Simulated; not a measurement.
Runs of the program on TiCo3. Symmetry: Pm-3m, No. 221, cubic system. Conventional cell: a = 3.571 Å, b = 3.571 Å, c = 3.571 Å, α = 90.00°, β = 90.00°, γ = 90.00°. Co (site symmetry 4/mmm) has 8 Co at 2.53 Å and 4 Ti at 2.53 Å as nearest neighbours. Ti (site symmetry m-3m) is surrounded by 12 Co at 2.53 Å.

```tsv
task	level	potentials or basis	cutoff (eV)	basis error allowed	pressure (GPa)	moment (μB)
band structure	PBEsol	all-electron LAPW, non-relativistic	276	0.002 eV/atom	-0.9	2.50
band structure	PBEsol	all-electron LAPW, inner shells corrected to Dirac's equation	276	0.002 eV/atom	-3.9	2.51
single point	PBEsol	all-electron LAPW, scalar-relativistic	298	0.001 eV/atom	-3.9	2.51
band structure	PBEsol	all-electron PAW datasets made for the crystal	300	-	-3.9	2.51
band structure	r2SCAN	all-electron LAPW, scalar-relativistic	276	0.002 eV/atom	(a)	2.89
band structure	LDA	all-electron LAPW, scalar-relativistic	276	0.002 eV/atom	-15.4	(b)
band structure	PBEsol	all-electron LAPW, scalar-relativistic	276	0.002 eV/atom	-3.9	2.51
```

Alike in all rows: spin collinear, ferromagnetic start; cell as given; k mesh 8 × 8 × 8; smearing fermi-dirac 0.05 eV.

Task: Fill in the values left out.

Result: (a) 3.3; (b) 0.64.

Not every run made on this cell is shown here.

Wall-clock times with 4 atoms in the input: PBEsol single point, 12 s; LDA band structure, 19 s; PBEsol band structure (4 runs), 18 to 28 s each; r2SCAN band structure, 35 s. They ran on 4 threads of Arm Neoverse V2 or Intel Xeon 6975P-C (Granite Rapids). Each time covers all that its run computed. The hosts were shared, and the program was a development build.
